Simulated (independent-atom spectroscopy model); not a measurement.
# YOs₂: calculated X-ray and electron spectroscopy data

Density 14.469 g/cm³ (from a DFT-relaxed cell); formula mass 469 g/mol; mass fractions Y 18.9 %, Os 81.1 %.

**X-ray fluorescence.** Simulated primary fluorescence of a thick homogeneous sample (Sherman equation, xraylib cascade cross sections); no secondary enhancement or detector response. Only a fixed set of main lines is modelled (Kα, Kβ; from Sc Lℓ, Lη, Lα, Lβ1-4,6,15, Lγ1-3; from Gd Mα and Mβ, which are rough), and Siegbahn partners within 80 eV are merged at their weighted mean. Lines under 1 keV or 0.3 % are left out.

Conditions: 12 keV photons, incidence 45°, take-off 45° from the surface.

```tsv
energy (keV)	assignment	relative intensity	depth (μm)
1.909	Os Mα1,2	2.9	0.42
1.977	Os Mβ	0.51	0.33
7.822	Os Lℓ	4.0	1.5
8.904	Os Lα1,2	100.0	1.8
10.217	Os Lβ6	1.4	2.1
10.596	Os Lβ2,15	21.9	2.2
```

The depth is the 1/e sampling depth of each line in this geometry.

**X-ray optical constants.** Calculated from Henke scattering factors for independent atoms, n = 1 − δ + iβ; rough below about 100 eV and near edges. The attenuation length counts photoabsorption alone, and no critical angle is given where β exceeds 0.3 δ.

```csv
hν (eV),δ,β,attenuation length (μm),critical angle (°)
76.8,9.451e-02,4.842e-02,0.0265,–
91.84,6.494e-02,2.501e-02,0.0430,–
173,1.173e-02,1.259e-02,0.0453,–
619,3.510e-03,2.230e-03,0.0715,–
1253.6,1.067e-03,3.064e-04,0.257,2.65
1400,8.476e-04,2.172e-04,0.324,2.36
2293.2,3.242e-04,1.895e-04,0.227,–
17479.3,7.795e-06,7.852e-07,7.19,0.226
```

The total electron density is 3.55 per Å³.

**Photoelectron survey.** Peak areas are calculated for a homogeneous solid (computed cross sections, dipole angular factors, TPP-2M paths, tabulated binding energies of the elements, no chemical shifts). The TPP-2M gap parameter is set to 0, which shortens the paths if the solid is an insulator. Listed are full shells bound by more than 14 eV, with kinetic energy above 150 eV and area above 1 % of the strongest (a doublet is listed only if both partners pass the cuts on binding and kinetic energy, and then whole if its stronger partner passes 1 %); Auger lines and the 2s levels of N, O and F are left out, and shallow levels are bands in real solids.

Conditions: photon energy 1486.7 eV, 54.7° between source and analyser.

Peaks as binding energy (eV) (assignment, relative intensity): 23.1 (Y 4p3/2, 3.3), 24.4 (Y 4p1/2, 1.7), 43.8 (Y 4s, 1.8), 44.5 (Os 5p3/2, 10.1), 50.7 (Os 4f7/2, 74.8), 53.4 (Os 4f5/2, 58.8), 58.0 (Os 5p1/2, 4.4), 84.0 (Os 5s, 4.5), 155.8 (Y 3d5/2, 18.0), 157.7 (Y 3d3/2, 12.4), 278.5 (Os 4d5/2, 100.0), 293.1 (Os 4d3/2, 68.3), 298.8 (Y 3p3/2, 22.4), 310.6 (Y 3p1/2, 11.4), 392.0 (Y 3s, 8.9), 470.7 (Os 4p3/2, 46.3), 549.1 (Os 4p1/2, 17.0), 658.2 (Os 4s, 13.8).

**Electron mean free paths.** Calculated: TPP-2M for λ, Dirac partial waves of free atoms for elastic scattering, and the effective attenuation length L = λ(1 − 0.738 ω), ω being the single-scattering albedo. The TPP-2M gap parameter is set to 0, which shortens the paths if the solid is an insulator. Both formulas are extrapolated above 2 keV.

TPP-2M valence count per formula unit: 19; free-electron plasmon energy 22.0 eV.

```
energy (eV)  inelastic λ (nm)  elastic (nm)  transport (nm)  albedo  attenuation length (nm)
        200             0.589         0.243            1.43   0.292                    0.462
        225             0.623         0.263            1.46   0.299                    0.486
        413             0.879         0.387            1.72   0.338                    0.660
        500             0.994         0.435            1.82   0.353                    0.735
        700              1.25         0.522            2.23   0.359                    0.918
       2000              2.72         0.898            6.10   0.308                     2.10
       5000              5.66          1.50            19.6   0.224                     4.72
      10000              10.0          2.26            52.0   0.162                     8.85
```
